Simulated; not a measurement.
**Two states of GdMg**

```xyz
4
Lattice="3.8212 3.8212 0.0000 0.0000 3.8212 3.8212 3.8212 0.0000 3.8212" Properties=species:S:1:pos:R:3 pbc="T T T"
Mg    1.9106    1.9106    1.9106
Mg    5.7319    5.7319    5.7319
Gd    0.0000    0.0000    0.0000
Gd    3.8212    3.8212    3.8212
```

Level: PBE; 420 eV; 5×5×5 Γ-centred mesh; fermi-dirac occupations (width 0.1 eV); the program, fixed geometry.

State A: Gd3 up, Gd4 down (collinear spin). State B: Gd3 up, Gd4 up (collinear spin).

Question: Compare the two self-consistent states.

Answer: State B is lower by 18.3 meV an atom at zero smearing; in free energy at this smearing B lies -14.9 meV an atom from A.

| state | free energy (meV/atom) | largest moment in a small sphere (μB) | net moment (μB/cell) | gap on mesh (eV) | pressure (GPa) | largest force (eV/Å) |
| --- | --- | --- | --- | --- | --- | --- |
| A | 14.9 | 7.07 | 0.00 | metal | 0.6 | 0.00 |
| B | 0.0 | 7.18 | 15.17 | metal | 0.6 | 0.00 |

Origin: a database entry at a rescaled volume. Caveats: f shells without a U or exact exchange are poorly placed.

Of two timed runs behind this (inputs of 4 atoms), the shorter took 18 s of wall time and the longer 56 s, on one thread (processor not recorded). The program was a development build.
